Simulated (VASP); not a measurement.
# SiO2 (P4_12_12) in VASP: settings compared, part 2 of 2

VASP 6.6.1. Earlier steps stand in the parts before.

### 4 Band structure, PBE

INCAR reads:

```
SYSTEM = SiO2
ALGO     = Normal         ! electronic algorithm
EDIFF    = 1E-6           ! SCF threshold, eV
ENCUT    = 300            ! plane-wave cutoff, eV
GGA      = PE             ! functional
ISIF     = 2              ! what is computed and relaxed
ISMEAR   = 0              ! smearing method
KPAR     = 8            
LASPH    = .TRUE.         ! aspherical terms in the spheres
LCHARG   = .FALSE.        ! write CHGCAR
LREAL    = .FALSE.        ! projectors in reciprocal space
LWAVE    = .FALSE.        ! write WAVECAR
NBANDS   = 44             ! bands
NELM     = 120            ! most SCF steps
PREC     = Accurate       ! precision mode
SIGMA    = 0.02           ! smearing width, eV
```

KPOINTS reads:

```
k-points
0
G
  8 8 6
  0 0 0
```

POSCAR reads:

```
SiO2                                    
1.0
    5.0746405046      0.0000000000      0.0000000000
    0.0000000000      5.0746405046      0.0000000000
    0.0000000000      0.0000000000      7.0852567667
  Si              O             
     4     8
Direct
     0.7048575088584567    0.7048575088584567    0.5000000000000000
     0.7951424911415433    0.2048575088584567    0.7500000000000000
     0.2048575088584567    0.7951424911415433    0.2500000000000000
     0.2951424911415433    0.2951424911415433    0.0000000000000000
     0.9044408508786338    0.7591794797181788    0.3249442953788440
     0.0955591491213662    0.2408205202818212    0.8249442953788441
     0.7591794797181788    0.9044408508786338    0.6750557046211559
     0.2591794797181788    0.5955591491213662    0.0749442953788440
     0.2408205202818212    0.0955591491213662    0.1750557046211560
     0.4044408508786338    0.7408205202818212    0.4250557046211560
     0.5955591491213662    0.2591794797181788    0.9250557046211559
     0.7408205202818212    0.4044408508786338    0.5749442953788441
```

KPOINTS_OPT reads:

```
path GXMGZRAZ,XR,MA
20
line-mode
reciprocal
 0.0000000000  0.0000000000  0.0000000000  G
 0.0000000000  0.5000000000  0.0000000000  X

 0.0000000000  0.5000000000  0.0000000000  X
 0.5000000000  0.5000000000  0.0000000000  M

 0.5000000000  0.5000000000  0.0000000000  M
 0.0000000000  0.0000000000  0.0000000000  G

 0.0000000000  0.0000000000  0.0000000000  G
 0.0000000000  0.0000000000  0.5000000000  Z

 0.0000000000  0.0000000000  0.5000000000  Z
 0.0000000000  0.5000000000  0.5000000000  R

 0.0000000000  0.5000000000  0.5000000000  R
 0.5000000000  0.5000000000  0.5000000000  A

 0.5000000000  0.5000000000  0.5000000000  A
 0.0000000000  0.0000000000  0.5000000000  Z

 0.0000000000  0.5000000000  0.0000000000  X
 0.0000000000  0.5000000000  0.5000000000  R

 0.5000000000  0.5000000000  0.0000000000  M
 0.5000000000  0.5000000000  0.5000000000  A
```

Potentials or basis: VASP PAW PBE potentials, release 64 (Si, O).

The run is started by

```bash
cat potpaw_PBE.64/Si/POTCAR potpaw_PBE.64/O/POTCAR > POTCAR
mpirun -np 8 vasp_std > vasp.out
```

OUTCAR:

```text
SYSTEM = SiO2
   EDIFF = 1E-6
   ENCUT = 300
   GGA = PE
   ISIF = 2
   ISMEAR = 0
   LASPH = .TRUE.
   LREAL = .FALSE.
   NELM = 120
   PREC = Accurate

 ion  position               nearest neighbor table
   1  0.705  0.705  0.500-  10 1.62  12 1.62   5 1.62   7 1.62   2 3.13   3 3.13   2 3.13   3 3.13

   2  0.795  0.205  0.750-   6 1.62   7 1.62  11 1.62  12 1.62   1 3.13   4 3.13   1 3.13   4 3.13

   3  0.205  0.795  0.250-   5 1.62   9 1.62   8 1.62  10 1.62   1 3.13   4 3.13   4 3.13   1 3.13

   4  0.295  0.295  0.000-   8 1.62  11 1.62   9 1.62   6 1.62   2 3.13   3 3.13   3 3.13   2 3.13

   5  0.904  0.759  0.325-   3 1.62   1 1.62
   6  0.096  0.241  0.825-   2 1.62   4 1.62
   7  0.759  0.904  0.675-   2 1.62   1 1.62
   8  0.259  0.596  0.075-   4 1.62   3 1.62
   9  0.241  0.096  0.175-   3 1.62   4 1.62
  10  0.404  0.741  0.425-   1 1.62   3 1.62
  11  0.596  0.259  0.925-   4 1.62   2 1.62
  12  0.741  0.404  0.575-   1 1.62   2 1.62

  LATTYP: Found a simple tetragonal cell.
 ALAT       =     5.0746405046
 C/A-ratio  =     1.3962086103

[... 1336 lines left out ...]
     43      10.8558      0.00000
     44      10.8566      0.00000

 [... further k-points ...]

------------------------ aborting loop because EDIFF is reached ----------------------------------------

  FORCE on cell =-STRESS in cart. coord.  units (eV):
  Direction    XX          YY          ZZ          XY          YZ          ZX
  --------------------------------------------------------------------------------------
  -------------------------------------------------------------------------------------
  Total      -36.7066204    -36.7066204    -36.6068341      0.0000000      0.0000000      0.0000000
  in kB     -322.3211669   -322.3211669   -321.4449423      0.0000000      0.0000000      0.0000000
  external PRESSURE =    -322.0290921 kB  Pullay stress =       0.0000000 kB

 VOLUME and BASIS-vectors are now :
 -----------------------------------------------------------------------------
  energy-cutoff  :      300.00
  volume of cell :      182.46
      direct lattice vectors                 reciprocal lattice vectors
     5.074640505  0.000000000  0.000000000     0.197058294  0.000000000  0.000000000
     0.000000000  5.074640505  0.000000000     0.000000000  0.197058294  0.000000000
     0.000000000  0.000000000  7.085256767     0.000000000  0.000000000  0.141138145

 POSITION                                       TOTAL-FORCE (eV/Angst)
 -----------------------------------------------------------------------------------
      3.57690      3.57690      3.54263         0.017203      0.017203      0.000000
      4.03506      1.03958      5.31394        -0.017203      0.017203      0.000000
      1.03958      4.03506      1.77131         0.017203     -0.017203      0.000000
      1.49774      1.49774      0.00000        -0.017203     -0.017203      0.000000
      4.58971      3.85256      2.30231         0.047859     -0.008511      0.066675
      0.48493      1.22208      5.84494        -0.047859      0.008511      0.066675
      3.85256      4.58971      4.78294        -0.008511      0.047859     -0.066675
      1.31524      3.02225      0.53100        -0.008511     -0.047859      0.066675
      1.22208      0.48493      1.24031         0.008511     -0.047859     -0.066675
      2.05239      3.75940      3.01163         0.047859      0.008511     -0.066675
      3.02225      1.31524      6.55426        -0.047859     -0.008511     -0.066675
      3.75940      2.05239      4.07363         0.008511      0.047859      0.066675
 -----------------------------------------------------------------------------------
    total drift:                               -0.000002      0.000002      0.000000

  FREE ENERGIE OF THE ION-ELECTRON SYSTEM (eV)
  ---------------------------------------------------
  free  energy   TOTEN  =       -96.3681464673 eV

  energy  without entropy=      -96.3681464673  energy(sigma->0) =      -96.36814647
```

OSZICAR:

```text
N       E                     dE             d eps       ncg     rms          rms(c)
DAV:   1     0.306247531746E+03    0.30625E+03   -0.24629E+04  5520   0.855E+02
DAV:   2    -0.832468651682E+02   -0.38949E+03   -0.37893E+03  6688   0.264E+02
DAV:   3    -0.106260391869E+03   -0.23014E+02   -0.22914E+02  6472   0.698E+01
[... 31 lines left out ...]
       N       E                     dE             ncg
DAV:   1    -0.442771933742E+04   -0.71541E+05     5360
DAV:   2    -0.265091777055E+05   -0.22081E+05     6752
DAV:   3    -0.278709781328E+05   -0.13618E+04     6480
DAV:   4    -0.278884845184E+05   -0.17506E+02     6580
DAV:   5    -0.278888336209E+05   -0.34910E+00     6304
DAV:   6    -0.278888445852E+05   -0.10964E-01     6628
DAV:   7    -0.278888449523E+05   -0.36711E-03     6292
DAV:   8    -0.278888449686E+05   -0.16262E-04     5356
DAV:   9    -0.278888449693E+05   -0.75367E-06     4356
```

Wall time 43 s (8 MPI ranks of AMD EPYC 9R45 (Zen 5), shared host); peak memory 0.36 GiB.

The run converged, but a check on its numbers failed (symmetry, net force, bounds or a known fault of this set-up), so they aren't taken as properties of the crystal.

Caveat: the cutoff lies under the usual one of these potentials, so the numbers hold a large basis-set error; the pressure on the cell as given is tens of GPa.

### 5 Band structure, PBE

INCAR: that of step 4 with these lines changed.

```diff
@@ -3,3 +3,3 @@
 EDIFF    = 1E-6           ! SCF threshold, eV
-ENCUT    = 300            ! plane-wave cutoff, eV
+ENCUT    = 600            ! plane-wave cutoff, eV
 GGA      = PE             ! functional
```

KPOINTS is that of step 4.

POSCAR is that of step 4.

KPOINTS_OPT is that of step 4.

The run is started by

```bash
cat potpaw_PBE.64/Si/POTCAR potpaw_PBE.64/O/POTCAR > POTCAR
mpirun -np 8 vasp_std > vasp.out
```

Run time: 2.4 min. Hardware: 8 MPI ranks of AMD EPYC 9R45 (Zen 5), shared host; peak memory 0.84 GiB.

The run converged. Its results:

| Property | Result |
| --- | --- |
| Free energy | -94.9811 eV |
| Pressure | 0.0 GPa |
| Band gap on the k mesh | 5.53 eV, direct |
| Band gap along the path | 5.53 eV, direct |

Levels at the corners of the path, in eV from the valence-band top:
| point | band 30 | band 31 | band 32 | band 33 | band 34 | band 35 |
| --- | --- | --- | --- | --- | --- | --- |
| Γ | -0.25 | -0.25 | 0.00 | 5.53 | 8.67 | 8.67 |
| X | -0.63 | -0.45 | -0.45 | 7.50 | 7.50 | 9.12 |
| X | -0.63 | -0.45 | -0.45 | 7.50 | 7.50 | 9.12 |
| M | -0.59 | -0.55 | -0.55 | 8.51 | 8.51 | 8.60 |
| M | -0.59 | -0.55 | -0.55 | 8.51 | 8.51 | 8.60 |
| Γ | -0.25 | -0.25 | 0.00 | 5.53 | 8.67 | 8.67 |
| Γ | -0.25 | -0.25 | 0.00 | 5.53 | 8.67 | 8.67 |
| Z | -0.50 | -0.39 | -0.39 | 6.72 | 6.72 | 9.34 |
| Z | -0.50 | -0.39 | -0.39 | 6.72 | 6.72 | 9.34 |
| R | -0.92 | -0.16 | -0.16 | 7.73 | 7.73 | 8.74 |
| R | -0.92 | -0.16 | -0.16 | 7.73 | 7.73 | 8.74 |
| A | -0.64 | -0.64 | -0.64 | 9.02 | 9.02 | 9.02 |
| A | -0.64 | -0.64 | -0.64 | 9.02 | 9.02 | 9.02 |
| Z | -0.50 | -0.39 | -0.39 | 6.72 | 6.72 | 9.34 |
| X | -0.63 | -0.45 | -0.45 | 7.50 | 7.50 | 9.12 |
| R | -0.92 | -0.16 | -0.16 | 7.73 | 7.73 | 8.74 |
| M | -0.59 | -0.55 | -0.55 | 8.51 | 8.51 | 8.60 |
| A | -0.64 | -0.64 | -0.64 | 9.02 | 9.02 | 9.02 |

### 6 The runs side by side

```csv
level,k mesh,cutoff (eV),grid for exact exchange (PRECFOCK),screening parameter,exchange at q = 0,gap on the mesh (eV),largest force (eV/Å)
HSE06,6 × 6 × 4,450,Fast,0.2 1/A,-,7.33,0.31
PBE0,6 × 6 × 4,450,Fast,-,truncated,8.07,0.31
PBE,8 × 8 × 6,600,-,-,-,5.53,-
```

Alike in all rows: task band structure; potentials or basis VASP PAW PBE potentials, release 64 (Si, O); no spin polarisation; cell as given; smearing gaussian 0.02 eV.

On the cell as given the gap runs from 5.53 eV (PBE) to 8.07 eV (PBE0); the meshes differ, which moves gaps too.

Caveats: the cutoff is under 1.25 times the usual one of these potentials, so pressure, stress and relaxed cells hold a basis-set (Pulay) error (some runs); the PAW data sets were made with another functional, which shifts forces and pressure a little (some runs).

Absolute energies hang on the potentials; compare differences alone.
